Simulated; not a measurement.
## Relaxing Mn3Si

Theory: DFT PBE, scalar-relativistic, plane waves, PAW. Cutoff 420 eV, Γ-centred k mesh, Gaussian smearing, collinear spin, first started from parallel moments.

The start is a database structure of Mn3Si, space group Fm-3m (No. 225).

```
Mn Si
1.0
     0.00000    2.86100    2.86100
     2.86100    0.00000    2.86100
     2.86100    2.86100    0.00000
Mn Si
3 1
Direct
  0.50000 0.50000 0.50000
  0.25000 0.25000 0.25000
  0.75000 0.75000 0.75000
  0.00000 0.00000 0.00000
```

Steps on the 6×6×6 mesh (4 atoms). 4 of 4 steps are shown, and the free energy counts from the last. Trial steps that were taken back and renewals of the plane-wave basis can be among the rows.

```json
{"step": "1", "ΔF (meV/atom)": "13.0", "V (Å³/atom)": "11.71", "P (GPa)": "-8.21"}
{"step": "2", "ΔF (meV/atom)": "1.4", "V (Å³/atom)": "11.38", "P (GPa)": "-2.95"}
{"step": "3", "ΔF (meV/atom)": "-0.2", "V (Å³/atom)": "11.21", "P (GPa)": "0.19"}
{"step": "4", "ΔF (meV/atom)": "0.0", "V (Å³/atom)": "11.21", "P (GPa)": "0.19"}
```

A final relaxation ran on a 14×14×14 mesh. The relaxed crystal, Fm-3m (No. 225):

Space group Fm-3m (No. 225). a = 5.642 Å, b = 5.642 Å, c = 5.642 Å, α = 90.00°, β = 90.00°, γ = 90.00°
| atom | site | symmetry | x | y | z |
| --- | --- | --- | --- | --- | --- |
| Mn | 4b | m-3m | 0.5000 | 0.0000 | 0.0000 |
| Mn | 8c | -43m | 0.2500 | 0.7500 | 0.7500 |
| Si | 4a | m-3m | 0.0000 | 0.0000 | 0.0000 |

```json
{"Volume per atom": "11.23 Å³", "Density": "7.13 g/cm³", "Energy over the elements": "-0.31 eV/atom", "Gap on the 14×14×14 mesh": "0 eV (a metal)", "Net moment per atom": "0.25 μB", "Largest site moment": "2.43 μB"}
```

Energies over the elements count from the elements' standard structures at the same level, with no empirical corrections.

The final run used a 14×14×14 mesh on its 4-atom cell and 0.10 eV smearing. For metals, differences of a few meV/atom aren't resolved.

A structure relaxed within its symmetry needn't be a true minimum.

Cost: 3 runs of about 2.3 core-minutes in all, on Arm Neoverse V1 (shared hosts).